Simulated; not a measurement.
Theory: DFT PBE, scalar-relativistic, plane waves, PAW. Cutoff 420 eV, Γ-centred meshes of about 0.25 Å⁻¹ or finer for metals and 0.3 Å⁻¹ for insulators (2π included), Gaussian smearing. Collinear spin where magnetic atoms keep a moment.

Temperature and zero-point effects are left out.

Two forms of KCoF₃ were relaxed alike.

1. (ferromagnetic moments up to 2.6 μB)

```
K Co F
1.0
     4.10982    0.00000    0.00000
     0.00000    4.10982    0.00000
     0.00000    0.00000    4.10982
K Co F
1 1 3
Cartesian
  2.0549 2.0549 2.0549
  0.0000 0.0000 0.0000
  2.0549 0.0000 0.0000
  0.0000 0.0000 2.0549
  0.0000 2.0549 0.0000
```

2. (ferromagnetic moments up to 2.5 μB)

```
K Co F
1.0
     3.59753    0.00000    0.00000
    -1.79877    3.11555    0.00000
     0.00000    0.00000    6.45699
K Co F
1 1 3
Direct
  0.00000 0.00000 0.21314
  0.66667 0.33333 0.73631
  0.33333 0.66667 0.93409
  0.66667 0.33333 0.42798
  0.00000 0.00000 0.68847
```

Question: Which would you expect to be lower, and how large is the difference?

Answer: Cell 1 is lower, by 177 meV/atom. Cell 1 has the cubic perovskite type, space group Pm-3m (No. 221), 13.9 Å³/atom and no gap on its mesh; cell 2 has space group P3m1 (No. 156), 14.5 Å³/atom and a gap of 0.99 eV. Counting F atoms around Co and K (those within 1.25 times the shortest such distance or 1.15 times the sum of covalent radii; a plus sign parts nearer from farther groups), cell 1 has K 12, Co 6 and cell 2 has K 3+3+1, Co 4+3. The denser one is the lower, and pressure would at first widen the difference. In cell 1, K has 12 F at 2.91 Å and 8 Co at 3.56 Å; Co has 6 F at 2.05 Å and 8 K at 3.56 Å; F has 2 Co at 2.05 Å, 4 K at 2.91 Å and 8 F at 2.91 Å. In cell 2, around K lie 3 F at 2.50 Å, 3 F at 2.75 Å and 1 F at 3.07 Å; around Co lie 4 F at 1.99–2.10 Å and 3 F at 2.44 Å; F on its first site is surrounded by 3 Co at 2.44 Å, 3 F at 2.61 Å and 3 K at 2.75 Å; 2 more sites not described. Both come from trial cells of a structure search. Cell 1 has the structure into which a cell as deposited in COD relaxes.

Kohn–Sham gaps at this level usually fall short of measured ones. No Hubbard U is applied to the open shell of Co. Another magnetic order may lie lower. In such compounds a missing gap is often an artefact of a semilocal functional without U, since the open shell pins the Fermi level. Cells relaxed within their symmetry can be saddle points.

Timing: 4 of the runs behind this (PBE cell relaxation; inputs of 5 atoms) needed 23 s to 3.5 min of wall time each, on one thread of Arm Neoverse V2. Launch command: `dft run input.yaml --threads 1 --pin off --max-ram 2560MiB --backend cpu --events-out ev --progress --plain --runs-dir out`. The hosts were shared with other jobs. The program was a development build.
